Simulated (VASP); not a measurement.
# HRh (Fm-3m) in VASP: a series of runs

One crystal, HRh, is run at these levels: PBE, PBEsol; tasks: single point.

Program: VASP 6.6.1. These are calculated values, not measurements. Logs are shortened: lines on timing, memory, paths and dates and some standing lists are left out, and cuts for length are marked.

### 1 Starting point

It takes space group Fm-3m (No. 225, cubic). Conventional cell: a = 4.025 Å, b = 4.025 Å, c = 4.025 Å, α = 90.00°, β = 90.00°, γ = 90.00°. Rh (site symmetry m-3m) has 6 H at 2.01 Å as nearest neighbours. H (site symmetry m-3m) is surrounded by 6 Rh at 2.01 Å.

The cell comes from a database or a generator and needn't be the stable form of this composition.

### 2 Single point, PBE

The input, INCAR:

```
PREC = Accurate
ENCUT = 500
EDIFF = 1E-6
ISMEAR = 0
SIGMA = 0.02
LREAL = False
LASPH = True
NELM = 100
ALGO = Fast
ISIF = 2
LWAVE = False
LCHARG = False
GGA = PE
```

The input, KPOINTS:

```
regular mesh
0
Gamma
  6 6 6
```

The input, POSCAR:

```
HRh
1.0
    0.0000000000      2.0124788818      2.0124788818
    2.0124788818      0.0000000000      2.0124788818
    2.0124788818      2.0124788818      0.0000000000
Rh H
1 1
Direct
    0.0000000000      0.0000000000      0.0000000000
    0.5000000000      0.5000000000      0.5000000000
```

Potentials or basis: VASP PAW PBE potentials, release 64 (Rh_GW, H_GW).

Command:

```bash
$ cat potpaw_PBE.64/Rh_GW/POTCAR potpaw_PBE.64/H_GW/POTCAR > POTCAR
$ mpirun -np 1 vasp_std > vasp.out
```

OUTCAR:

```text
PREC = Accurate
   ENCUT = 500
   EDIFF = 1E-6
   ISMEAR = 0
   LREAL = False
   LASPH = True
   NELM = 100
   ISIF = 2
   GGA = PE

 ion  position               nearest neighbor table
   1  0.000  0.000  0.000-   2 2.01   2 2.01   2 2.01   2 2.01   2 2.01   2 2.01
   2  0.500  0.500  0.500-   1 2.01   1 2.01   1 2.01   1 2.01   1 2.01   1 2.01

  LATTYP: Found a face centered cubic cell.
 ALAT       =     4.0249577636

  Lattice vectors:

 A1 = (   0.0000000000,   2.0124788818,   2.0124788818)
 A2 = (   2.0124788818,   0.0000000000,   2.0124788818)
 A3 = (   2.0124788818,   2.0124788818,   0.0000000000)

Analysis of symmetry for initial positions (statically):
=====================================================================
 Subroutine PRICEL returns:
 Original cell was already a primitive cell.

 Routine SETGRP: Setting up the symmetry group for a
 face centered cubic supercell.

 Subroutine GETGRP returns: Found 48 space group operations
 (whereof 48 operations were pure point group operations)
 out of a pool of 48 trial point group operations.

The static configuration has the point symmetry O_h .

Analysis of symmetry for dynamics (positions and initial velocities):
=====================================================================
 Subroutine PRICEL returns:
 Original cell was already a primitive cell.

 Routine SETGRP: Setting up the symmetry group for a
 face centered cubic supercell.

 Subroutine GETGRP returns: Found 48 space group operations
 (whereof 48 operations were pure point group operations)
 out of a pool of 48 trial point group operations.

The dynamic configuration has the point symmetry O_h .

 Subroutine INISYM returns: Found 48 space group operations
 (whereof 48 operations are pure point group operations),
 and found     1 'primitive' translations

----------------------------------------------------------------------------------------

                                     Primitive cell

  volume of cell :      16.3014

  direct lattice vectors                    reciprocal lattice vectors
     0.000000000  2.012478882  2.012478882    -0.248449812  0.248449812  0.248449812
     2.012478882  0.000000000  2.012478882     0.248449812 -0.248449812  0.248449812
     2.012478882  2.012478882  0.000000000     0.248449812  0.248449812 -0.248449812

  length of vectors
     2.846074929  2.846074929  2.846074929     0.430327698  0.430327698  0.430327698

  position of ions in fractional coordinates (direct lattice)
     0.000000000  0.000000000  0.000000000
     0.500000000  0.500000000  0.500000000

  ion indices of the primitive-cell ions
   primitive index   ion index
                 1           1
                 2           2

----------------------------------------------------------------------------------------

 KPOINTS: regular mesh

Automatic generation of k-mesh.
 Grid dimensions read from file:
 generate k-points for:    6    6    6

 Generating k-lattice:

  Cartesian coordinates                     Fractional coordinates (reciprocal lattice)
    -0.041408302  0.041408302  0.041408302     0.166666667  0.000000000  0.000000000
     0.041408302 -0.041408302  0.041408302     0.000000000  0.166666667  0.000000000
     0.041408302  0.041408302 -0.041408302     0.000000000  0.000000000  0.166666667

  Length of vectors
     0.071721283  0.071721283  0.071721283

  Shift w.r.t. Gamma in fractional coordinates (k-lattice)
     0.000000000  0.000000000  0.000000000

 Subroutine IBZKPT returns following result:
 ===========================================

 Found     16 irreducible k-points:

 Following reciprocal coordinates:
            Coordinates               Weight
  0.000000  0.000000  0.000000      1.000000
  0.166667  0.000000  0.000000      8.000000
  0.333333  0.000000  0.000000      8.000000
  0.500000  0.000000  0.000000      4.000000
  0.166667  0.166667  0.000000      6.000000
  0.333333  0.166667  0.000000     24.000000
[... 8 lines left out ...]
 -0.333333  0.333333  0.166667     24.000000
 -0.333333  0.500000  0.166667     12.000000
   k-points           NKPTS =     16   k-points in BZ     NKDIM =     16   number of bands    NBANDS=      9
   number of dos      NEDOS =    301   number of ions     NIONS =      2
   total plane-waves  NPLWV =  13824
   dimension x,y,z NGX =    24 NGY =   24 NGZ =   24
   dimension x,y,z NGXF=    48 NGYF=   48 NGZF=   48
   ions per type =               1   1
   NGX,Y,Z   is equivalent  to a cutoff of  14.02, 14.02, 14.02 a.u.
   NGXF,Y,Z  is equivalent  to a cutoff of  28.04, 28.04, 28.04 a.u.
 SYSTEM =  unknown system
   PREC   = accura    normal or accurate (medium, high low for compatibility)
   ISTART =      0    job   : 0-new  1-cont  2-samecut
   ICHARG =      2    charge: 1-file 2-atom 10-const
   ISPIN  =      1    spin polarized calculation?
   LNONCOLLINEAR =      F non collinear calculations
   LSORBIT =      F    spin-orbit coupling
   LASPH  =      T    aspherical Exc in radial PAW
   ENCUT  =  500.0 eV  36.75 Ry    6.06 a.u.   5.19  5.19  5.19*2*pi/ulx,y,z
   NELM   =    100;   NELMIN=  2; NELMDL= -5     # of ELM steps
   EDIFF  = 0.1E-05   stopping-criterion for ELM
   LREAL  =      F    real-space projection
   EDIFFG = 0.1E-04   stopping-criterion for IOM
   NSW    =      0    number of steps for IOM
   IBRION =     -1    ionic relax: 0-MD 1-quasi-New 2-CG
   NFREE  =      0    steps in history (QN), initial steepest desc. (CG)
   ISIF   =      2    stress and relaxation
   ISYM   =      2    0-nonsym 1-usesym 2-fastsym
   POTIM  = 0.5000    time-step for ionic-motion
   TEBEG  =    0.0;   TEEND  =   0.0 temperature during run
   PSTRESS=    0.0 pullay stress
   NELECT =      10.0000    total number of electrons
   NUPDOWN=      -1.0000    fix difference up-down
   EMIN   =  10.00;   EMAX   =-10.00  energy-range for DOS
   EFERMI =   0.00;   METHOD = LEGACY
   ISMEAR =     0;   SIGMA  =   0.02  broadening in eV -4-tet -1-fermi 0-gaus
   EFERMI_NEDOS =   21; number of points for ismear=-14 and -15
   IALGO  =     68    algorithm
   IMIX   =      4    mixing-type and parameters
     AMIX     =   0.40;   BMIX     =  1.00
     AMIX_MAG =   1.60;   BMIX_MAG =  1.00
  volume/ion in A,a.u.               =       8.15        55.00
  Fermi-wavevector in a.u.,A,eV,Ry     =   1.391020  2.628647 26.326427  1.934938
  Thomas-Fermi vector in A             =   2.514900
   LORBIT       =      0    0 simple, 1 ext, 2 COOP (PROOUT), +10 PAW based schemes
   GGA     = PE    functional components
   LHFCALC =     F    Hartree Fock is set to
   AEXX    =    0.0000 exact exchange contribution
   IVDW    =     0    specifies the selected vdW correction
   LEPSILON=     F    determine dielectric tensor
   LRPA    =     F    only Hartree local field effects (RPA)
 non-spin polarized calculation
 RMM-DIIS sequential band-by-band and
 Gauss-broadening in eV      SIGMA  =   0.02
  energy-cutoff  :      500.00
  volume of cell :       16.30
 maximum number of plane-waves:       432
 NGX is ok and might be reduce to    24
   NGX = 11   NGY = 11   NGZ = 11

 number of electron      10.0000001 magnetization

 Free energy of the ion-electron system (eV)
  ---------------------------------------------------
  ext. energy  EPLUGINS =         0.00000000
  ---------------------------------------------------
  free energy    TOTEN  =       -10.61740199 eV

  energy without entropy =      -10.61699217  energy(sigma->0) =      -10.61719708

 E-fermi :   9.1715     XC(G=0): -13.4355

 val. band max:        9.1668702460   @ k =   0.5000   0.0000   0.0000
 cond. band min:       9.2246852858   @ k =   0.5000   0.1667   0.0000
 fundamental gap:      0.0578150398
 Fermi energy:         9.1715033728

 k-point     1 :       0.0000    0.0000    0.0000
  band No.  band energies     occupation
      1      -1.6505      2.00000
      2       6.3169      2.00000
      3       6.3169      2.00000
      4       6.3169      2.00000
      5       7.8330      2.00000
      6       7.8330      2.00000
      7      20.5865      0.00000
      8      24.0758      0.00000
      9      25.8616      0.00000

 k-point     2 :       0.1667    0.0000    0.0000
  band No.  band energies     occupation
      1      -0.8075      2.00000
      2       5.9140      2.00000
      3       6.5444      2.00000
      4       6.5444      2.00000
      5       7.7248      2.00000
      6       7.7248      2.00000
      7      17.9169      0.00000
      8      24.7017      0.00000
      9      27.0964      0.00000

 k-point     3 :       0.3333    0.0000    0.0000
  band No.  band energies     occupation
      1       1.3090      2.00000
      2       4.9922      2.00000
      3       6.2510      2.00000
      4       6.2510      2.00000
      5       8.5038      2.00000
      6       8.5038      2.00000
      7      15.4951      0.00000
      8      21.5800      0.00000
      9      28.7123      0.00000

 k-point     4 :       0.5000    0.0000    0.0000
  band No.  band energies     occupation
      1       3.4034      2.00000
      2       3.6774      2.00000
      3       5.9773      2.00000
      4       5.9773      2.00000
      5       9.1669      1.25680
      6       9.1669      1.25679
      7      15.1228      0.00000
      8      18.8267      0.00000
      9      27.3295      0.00000
[... 109 lines left out ...]
 k-point    14 :       0.5000    0.3333    0.1667
  band No.  band energies     occupation
      1       1.4416      2.00000
      2       5.0090      2.00000
      3       5.7088      2.00000
      4       7.6051      2.00000
      5       8.4520      2.00000
      6      10.3904      0.00000
      7      16.1647      0.00000
      8      19.8851      0.00000
      9      21.3810      0.00000

 k-point    15 :      -0.3333    0.3333    0.1667
  band No.  band energies     occupation
      1       1.7329      2.00000
      2       4.9548      2.00000
      3       5.8332      2.00000
      4       7.3085      2.00000
      5       9.1286      1.99757
      6      11.9693      0.00000
      7      15.1170      0.00000
      8      18.0537      0.00000
      9      20.4894      0.00000

 k-point    16 :      -0.3333    0.5000    0.1667
  band No.  band energies     occupation
      1       1.0399      2.00000
      2       4.6942      2.00000
      3       6.7828      2.00000
      4       7.9032      2.00000
      5       9.5957      0.00000
      6      14.1430      0.00000
      7      14.1923      0.00000
      8      17.6234      0.00000
      9      17.7641      0.00000

------------------------ aborting loop because EDIFF is reached ----------------------------------------

  FORCE on cell =-STRESS in cart. coord.  units (eV):
  Direction    XX          YY          ZZ          XY          YZ          ZX
  --------------------------------------------------------------------------------------
  -------------------------------------------------------------------------------------
  Total        0.0723359      0.0723359      0.0723359      0.0000000      0.0000000      0.0000000
  in kB        7.1095244      7.1095244      7.1095244      0.0000000      0.0000000      0.0000000
  external PRESSURE =       7.1095244 kB  Pullay stress =       0.0000000 kB

 VOLUME and BASIS-vectors are now :
 -----------------------------------------------------------------------------
  energy-cutoff  :      500.00
  volume of cell :       16.30
      direct lattice vectors                 reciprocal lattice vectors
     0.000000000  2.012478882  2.012478882    -0.248449812  0.248449812  0.248449812
     2.012478882  0.000000000  2.012478882     0.248449812 -0.248449812  0.248449812
     2.012478882  2.012478882  0.000000000     0.248449812  0.248449812 -0.248449812

 POSITION                                       TOTAL-FORCE (eV/Angst)
 -----------------------------------------------------------------------------------
      0.00000      0.00000      0.00000         0.000000     -0.000000     -0.000000
      2.01248      2.01248      2.01248        -0.000000      0.000000      0.000000
 -----------------------------------------------------------------------------------
    total drift:                                0.000000     -0.000000     -0.000000

  FREE ENERGIE OF THE ION-ELECTRON SYSTEM (eV)
  ---------------------------------------------------
  free  energy   TOTEN  =       -10.6174019893 eV

  energy  without entropy=      -10.6169921709  energy(sigma->0) =      -10.61719708
```

Run time: 8.6 s. Hardware: 1 thread of Intel Xeon Platinum 8259CL at 2.50GHz (Skylake/Cascade Lake), shared host; peak memory 0.15 GiB.

What came out:

```yaml
Free_energy: -10.6174 eV
Pressure: 0.7 GPa
Band_gap_on_the_k_mesh: none (metal or under the smearing width)
```

Levels at points of the mesh, in eV from the Fermi level:
```tsv
k point	band 1	band 2	band 3	band 4	band 5	band 6	band 7	band 8	band 9
(0.00, 0.00, 0.00)	-10.82	-2.85	-2.85	-2.85	-1.34	-1.34	11.41	14.90	16.69
(0.50, 0.00, 0.00)	-5.77	-5.49	-3.19	-3.19	0.00	0.00	5.95	9.66	18.16
(0.50, 0.50, 0.00)	-8.82	-5.19	-0.12	0.42	0.42	1.49	5.72	9.96	9.96
```

Caveat: the k mesh is coarse (spacing up to 0.45 Å⁻¹), so the values aren't converged.

[end of part 1 of 2]
